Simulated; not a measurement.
# OsO2: the cost of one run

Computed with an electronic-structure code (DFT PBE+U (U_eff = 3 eV on Os d), plane waves, PAW, no spin–orbit coupling unless a run says so, unless a step's input says otherwise).

### Step 1. The starting structure

Symmetry: P4_2/mnm, No. 136, tetragonal system. Conventional cell: a = 4.500 Å, b = 4.500 Å, c = 3.184 Å, α = 90.00°, β = 90.00°, γ = 90.00°. Os (site symmetry mmm) has 6 O at 1.96 to 2.01 Å as nearest neighbours. Around O (site symmetry m2m) lie 3 Os at 1.96 to 2.01 Å.

Structure file:

```cif
data_structure
_symmetry_space_group_name_H-M 'P 1'
_symmetry_Int_Tables_number 1
_cell_length_a 4.5003
_cell_length_b 4.5003
_cell_length_c 3.1839
_cell_angle_alpha 90.000
_cell_angle_beta 90.000
_cell_angle_gamma 90.000
_cell_volume 64.48
loop_
_atom_site_label
_atom_site_type_symbol
_atom_site_fract_x
_atom_site_fract_y
_atom_site_fract_z
_atom_site_occupancy
Os1 Os 0.00000 0.00000 0.00000 1
Os2 Os 0.50000 0.50000 0.50000 1
O1 O 0.30810 0.30810 0.00000 1
O2 O 0.19190 0.80810 0.50000 1
O3 O 0.69190 0.69190 0.00000 1
O4 O 0.80810 0.19190 0.50000 1
```

Magnetic order typed: ferromagnetic.

An earlier series on this cell reached its lowest free state from «from atoms, default search», perhaps among other starts.

### Step 2. Random orbitals: single harmonics, second filling

Contents of input.yaml:

```yaml
crystal:
  lattice:
    - [4.50030066, 0.0, 0.0]
    - [0.0, 4.50030066, 0.0]
    - [0.0, 0.0, 3.18390046]
  atoms:
    - { symbol: Os, position: [0.0, 0.0, 0.0], spin: 0.3 }
    - { symbol: Os, position: [0.5, 0.5, 0.5], spin: 0.3 }
    - { symbol: O, position: [0.3081, 0.3081, 0.0] }
    - { symbol: O, position: [0.1919, 0.8081, 0.5] }
    - { symbol: O, position: [0.6919, 0.6919, 0.0] }
    - { symbol: O, position: [0.8081, 0.1919, 0.5] }
basis:
  ecutwfc: 420
  ecutrho_ratio: 4
kpoints:
  mp_grid: { grid: [4, 4, 6] }
hamiltonian:
  xc: pbe
  hubbard:
    sites:
      - { site: 0, l: d, u_eff: 3.0, starting_ns: [{ spin: up, occupation_matrix: s0up }, { spin: down, occupation_matrix: s0down }] }
      - { site: 1, l: d, u_eff: 3.0, starting_ns: [{ spin: up, occupation_matrix: s1up }, { spin: down, occupation_matrix: s1down }] }
    occupation_matrices:
      s0up:
        matrix:
          - [0.02, 0.0, 0.0, 0.0, 0.0]
          - [0.0, 0.97, 0.0, 0.0, 0.0]
          - [0.0, 0.0, 0.02, 0.0, 0.0]
          - [0.0, 0.0, 0.0, 0.97, 0.0]
          - [0.0, 0.0, 0.0, 0.0, 0.02]
      s0down:
        matrix:
          - [0.97, 0.0, 0.0, 0.0, 0.0]
          - [0.0, 0.02, 0.0, 0.0, 0.0]
          - [0.0, 0.0, 0.02, 0.0, 0.0]
          - [0.0, 0.0, 0.0, 0.02, 0.0]
          - [0.0, 0.0, 0.0, 0.0, 0.97]
      s1up:
        matrix:
          - [0.02, 0.0, 0.0, 0.0, 0.0]
          - [0.0, 0.97, 0.0, 0.0, 0.0]
          - [0.0, 0.0, 0.02, 0.0, 0.0]
          - [0.0, 0.0, 0.0, 0.97, 0.0]
          - [0.0, 0.0, 0.0, 0.0, 0.02]
      s1down:
        matrix:
          - [0.97, 0.0, 0.0, 0.0, 0.0]
          - [0.0, 0.02, 0.0, 0.0, 0.0]
          - [0.0, 0.0, 0.02, 0.0, 0.0]
          - [0.0, 0.0, 0.0, 0.02, 0.0]
          - [0.0, 0.0, 0.0, 0.0, 0.97]
    ns_hold: { iters: 5 }
scf:
  occupations: { method: gaussian, width: 0.05 }
  lower_state_search: "off"
  max_iter: 150
output:
  forces: true
  stress: true
  eigenvalues: true
  populations: true
  hubbard: { sites: [{ site: 0, l: d }, { site: 1, l: d }] }
magnetization:
  spin_polarized: true
```

The typed matrices put 0.97 on the chosen orbitals and 0.02 on the others, and are held for 5 cycles.

On the command line:

```bash
dft run input.yaml --threads 4 --pin off --max-ram 6144MiB --backend cpu --events-out ev --progress --plain --runs-dir out
```

**Question.** How long does this run take on 4 threads of Arm Neoverse V1, shared host, and how much memory does it need?

About 29 s, with a peak of 0.73 GiB.
